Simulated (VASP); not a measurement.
# CoO (I4/mmm) in VASP: a series of runs, part 2 of 3

VASP 6.6.1. The steps go on from the part before.

## 3. Single point, LDA+U, collinear spin, ferromagnetic start

The input, INCAR:

```
SYSTEM = CoO
PREC = Accurate
ENCUT = 520
EDIFF = 1E-6
ISMEAR = 0
SIGMA = 0.05
LREAL = .FALSE.
LASPH = .TRUE.
NELM = 150
ALGO = Fast
ISIF = 2
LWAVE = .FALSE.
LCHARG = .FALSE.
ISPIN = 2
MAGMOM = 2 0
LORBIT = 11
NUPDOWN = 0
LMAXMIX = 4
LDAU = .TRUE.
LDAUTYPE = 2
LDAUL = 2 -1
LDAUU = 3 0
LDAUJ = 0 0
LDAUPRINT = 1
GGA = CA
NBANDS = 18
```

The input, KPOINTS:

```
Automatic mesh
0
G
  9 9 9
  0 0 0
```

The input, POSCAR:

```
CoO
1.0
   -1.5080004400      1.5080004400      2.1072503600
    1.5080004400     -1.5080004400      2.1072503600
    1.5080004400      1.5080004400     -2.1072503600
Co O
1 1
Direct
    0.0000000000      0.0000000000      0.0000000000
    0.5000000000      0.5000000000      0.0000000000
```

Potentials or basis: VASP PAW LDA potentials, release 64 (Co, O).

Run with:

```bash
$ cat potpaw_LDA.64/Co/POTCAR potpaw_LDA.64/O/POTCAR > POTCAR
$ mpirun -np 1 vasp_std > vasp.out
```

OUTCAR:

```text
SYSTEM = CoO
   PREC = Accurate
   ENCUT = 520
   EDIFF = 1E-6
   ISMEAR = 0
   LREAL = .FALSE.
   LASPH = .TRUE.
   NELM = 150
   ISIF = 2
   ISPIN = 2
   LORBIT = 11
   NUPDOWN = 0
   GGA = CA

 ion  position               nearest neighbor table
   1  0.000  0.000  0.000-   2 2.11   2 2.11   2 2.13   2 2.13   2 2.13   2 2.13
   2  0.500  0.500  0.000-   1 2.11   1 2.11   1 2.13   1 2.13   1 2.13   1 2.13

  LATTYP: Found a body centered tetragonal cell.
 ALAT       =     3.0160008800
 C/A-ratio  =     1.3973804676

  Lattice vectors:

 A1 = (  -1.5080004400,   1.5080004400,   2.1072503600)
 A2 = (   1.5080004400,  -1.5080004400,   2.1072503600)
 A3 = (   1.5080004400,   1.5080004400,  -2.1072503600)

Analysis of symmetry for initial positions (statically):
=====================================================================
 Subroutine PRICEL returns:
 Original cell was already a primitive cell.

 Routine SETGRP: Setting up the symmetry group for a
 body centered tetragonal supercell.

 Subroutine GETGRP returns: Found 16 space group operations
 (whereof 16 operations were pure point group operations)
 out of a pool of 16 trial point group operations.

The static configuration has the point symmetry D_4h.

Analysis of symmetry for dynamics (positions and initial velocities):
=====================================================================
 Subroutine PRICEL returns:
 Original cell was already a primitive cell.

 Routine SETGRP: Setting up the symmetry group for a
 body centered tetragonal supercell.

 Subroutine GETGRP returns: Found 16 space group operations
 (whereof 16 operations were pure point group operations)
 out of a pool of 16 trial point group operations.

The dynamic configuration has the point symmetry D_4h.

Analysis of structural, dynamic, and magnetic symmetry:
=====================================================================
 Subroutine PRICEL returns:
 Original cell was already a primitive cell.

 Routine SETGRP: Setting up the symmetry group for a
 body centered tetragonal supercell.

 Subroutine GETGRP returns: Found 16 space group operations
 (whereof 16 operations were pure point group operations)
 out of a pool of 16 trial point group operations.

The overall configuration has the point symmetry D_4h.

 Subroutine INISYM returns: Found 16 space group operations
 (whereof 16 operations are pure point group operations),
 and found     1 'primitive' translations

----------------------------------------------------------------------------------------

                                     Primitive cell

  volume of cell :      19.1681

  direct lattice vectors                    reciprocal lattice vectors
[... 116 lines left out ...]
   GGA     = CA    functional components
   LHFCALC =     F    Hartree Fock is set to
   AEXX    =    0.0000 exact exchange contribution
   IVDW    =     0    specifies the selected vdW correction
   LEPSILON=     F    determine dielectric tensor
   LRPA    =     F    only Hartree local field effects (RPA)
 spin polarized calculation
 RMM-DIIS sequential band-by-band and
 Gauss-broadening in eV      SIGMA  =   0.05
  energy-cutoff  :      520.00
  volume of cell :       19.17
 maximum number of plane-waves:       533
   NGX = 11   NGY = 11   NGZ = 11

 number of electron      15.0000006 magnetization       0.0002133

atom =   1  type =  1  l = 2

 onsite density matrix

spin component  1

  0.4291 -0.0000 -0.0000  0.0000 -0.0000
 -0.0000  0.9545  0.0000 -0.0000 -0.0000
 -0.0000  0.0000  0.4056  0.0000 -0.0000
  0.0000 -0.0000  0.0000  0.9545  0.0000
 -0.0000 -0.0000 -0.0000  0.0000  0.9536

spin component  2

  0.4288 -0.0000 -0.0000  0.0000 -0.0000
 -0.0000  0.9545  0.0000 -0.0000 -0.0000
 -0.0000  0.0000  0.4056  0.0000 -0.0000
  0.0000 -0.0000  0.0000  0.9545  0.0000
 -0.0000 -0.0000 -0.0000  0.0000  0.9536

 occupancies and eigenvectors

  o =  0.4056  v =  0.0000  0.0000  1.0000 -0.0000 -0.0000  0.0000  0.0000  0.0000  0.0000  0.0000      0.0000  0.0000  0.0000  0.0000  0.0000  0.0000  0.0000  0.0000  0.0000  0.0000
  o =  0.4056  v =  0.0000  0.0000  0.0000  0.0000  0.0000  0.0000 -0.0000 -1.0000  0.0000 -0.0000      0.0000  0.0000  0.0000  0.0000  0.0000  0.0000  0.0000  0.0000  0.0000  0.0000
  o =  0.4288  v =  0.0000  0.0000  0.0000  0.0000  0.0000  1.0000  0.0000  0.0000  0.0000  0.0000      0.0000  0.0000  0.0000  0.0000  0.0000  0.0000  0.0000  0.0000  0.0000  0.0000
  o =  0.4291  v =  1.0000  0.0000  0.0000  0.0000  0.0000  0.0000  0.0000  0.0000  0.0000  0.0000      0.0000  0.0000  0.0000  0.0000  0.0000  0.0000  0.0000  0.0000  0.0000  0.0000
  o =  0.9536  v =  0.0000 -0.0000 -0.0000  0.0000 -1.0000  0.0000  0.0000  0.0000  0.0000  0.0000      0.0000  0.0000  0.0000  0.0000  0.0000  0.0000  0.0000  0.0000  0.0000  0.0000
  o =  0.9536  v =  0.0000  0.0000  0.0000  0.0000  0.0000  0.0000  0.0000  0.0000 -0.0000  1.0000      0.0000  0.0000  0.0000  0.0000  0.0000  0.0000  0.0000  0.0000  0.0000  0.0000
  o =  0.9545  v =  0.0000  0.7732 -0.0000  0.6341  0.0000  0.0000  0.0000  0.0000  0.0000  0.0000      0.0000  0.0000  0.0000  0.0000  0.0000  0.0000  0.0000  0.0000  0.0000  0.0000
  o =  0.9545  v =  0.0000  0.6341 -0.0000 -0.7732 -0.0000  0.0000  0.0000  0.0000  0.0000  0.0000      0.0000  0.0000  0.0000  0.0000  0.0000  0.0000  0.0000  0.0000  0.0000  0.0000
  o =  0.9545  v =  0.0000  0.0000  0.0000  0.0000  0.0000  0.0000 -0.3772  0.0000  0.9261  0.0000      0.0000  0.0000  0.0000  0.0000  0.0000  0.0000  0.0000  0.0000  0.0000  0.0000
  o =  0.9545  v =  0.0000  0.0000  0.0000  0.0000  0.0000  0.0000 -0.9261  0.0000 -0.3772  0.0000      0.0000  0.0000  0.0000  0.0000  0.0000  0.0000  0.0000  0.0000  0.0000  0.0000

 number of electron      15.0000006 magnetization      -0.0000071

 Free energy of the ion-electron system (eV)
  ---------------------------------------------------
  ext. energy  EPLUGINS =         0.00000000
  ---------------------------------------------------
  free energy    TOTEN  =       -12.37570526 eV

  energy without entropy =      -12.37199815  energy(sigma->0) =      -12.37385170

 E-fermi :   7.5243     XC(G=0): -12.9271

 val. band max:        7.5195167789   @ k =  -0.4444   0.4444   0.4444
 cond. band min:       7.5273285740   @ k =  -0.2222  -0.3333   0.1111
 fundamental gap:      0.0078117951
 Fermi energy:         7.5235825613

 spin component 1

 k-point     1 :       0.0000    0.0000    0.0000
  band No.  band energies     occupation
      1     -12.5635      1.00000
      2       4.1680      1.00000
      3       4.2154      1.00000
      4       4.2154      1.00000
      5       4.8952      1.00000
      6       4.8952      1.00000
[... 1001 lines left out ...]
     17      37.9577      0.00000
     18      39.3963      0.00000

 [... further k-points ...]

------------------------ aborting loop because EDIFF is reached ----------------------------------------

  FORCE on cell =-STRESS in cart. coord.  units (eV):
  Direction    XX          YY          ZZ          XY          YZ          ZX
  --------------------------------------------------------------------------------------
  -------------------------------------------------------------------------------------
  Total       -4.3030731     -4.3030731     -4.3644062      0.0000000      0.0000000      0.0000000
  in kB     -359.6749907   -359.6749907   -364.8015540      0.0000000      0.0000000      0.0000000
  external PRESSURE =    -361.3838451 kB  Pullay stress =       0.0000000 kB

 VOLUME and BASIS-vectors are now :
 -----------------------------------------------------------------------------
  energy-cutoff  :      520.00
  volume of cell :       19.17
      direct lattice vectors                 reciprocal lattice vectors
    -1.508000440  1.508000440  2.107250360     0.000000000  0.331564890  0.237276030
     1.508000440 -1.508000440  2.107250360     0.331564890  0.000000000  0.237276030
     1.508000440  1.508000440 -2.107250360     0.331564890  0.331564890  0.000000000

 POSITION                                       TOTAL-FORCE (eV/Angst)
 -----------------------------------------------------------------------------------
      0.00000      0.00000      0.00000        -0.000000      0.000000      0.000000
      0.00000      0.00000      2.10725         0.000000     -0.000000      0.000000
 -----------------------------------------------------------------------------------
    total drift:                               -0.000000      0.000000     -0.000000

  FREE ENERGIE OF THE ION-ELECTRON SYSTEM (eV)
  ---------------------------------------------------
  free  energy   TOTEN  =       -12.3757052605 eV

  energy  without entropy=      -12.3719981464  energy(sigma->0) =      -12.37385170

 total charge

# of ion       s       p       d       tot
------------------------------------------
    1        0.280   0.333   7.366   7.980
    2        1.540   3.351   0.000   4.891
--------------------------------------------------
tot          1.820   3.684   7.366  12.871

 magnetization (x)

# of ion       s       p       d       tot
------------------------------------------
    1        0.000   0.000   0.000   0.000
    2       -0.000  -0.000   0.000  -0.000
--------------------------------------------------
tot          0.000  -0.000   0.000   0.000
```

stdout:

```text
POSCAR found type information on POSCAR CoO
 POSCAR found :  2 types and       2 ions
 scaLAPACK will be used
 LDA part: xc-table for (Slater(with rela. corr.)+CA(PZ))
 , standard interpolation
 POSCAR, INCAR and KPOINTS ok, starting setup
 FFT: planning ... GRIDC
 FFT: planning ... GRID_SOFT
 FFT: planning ... GRID
 WAVECAR not read
 entering main loop
WARNING in EDDRMM: call to ZHEGV failed, returncode =   8  4     16
WARNING in EDDRMM: call to ZHEGV failed, returncode =   6  3     16
WARNING in EDDRMM: call to ZHEGV failed, returncode =   8  4     17
```

Run time: 75 s. Hardware: 1 thread of Intel Xeon Platinum 8375C at 2.90GHz (Ice Lake), shared host; peak memory 0.16 GiB.

What came out:

```yaml
Free_energy: -12.3757 eV
Pressure: -36.1 GPa
Net_moment: 0.00 μB per cell
Valence_electrons_inside_the_program's_atomic_spheres: Co 7.98; O 4.89
```

Eigenvalues of the final occupation matrices:
```csv
site,spin,trace,eigenvalues
site 1 d,1,3.70,0.41 0.43 0.95 0.95 0.95
site 1 d,2,3.70,0.41 0.43 0.95 0.95 0.95
```

Caveat: the moment is held away from its start; the starting moments collapsed, and a magnetic state may lie lower; the pressure on the cell as given is tens of GPa; the total moment is fixed, so each spin has its own Fermi level. The state reached can hang on the start; a lower one may exist.

(Continued in part 3 of 3.)
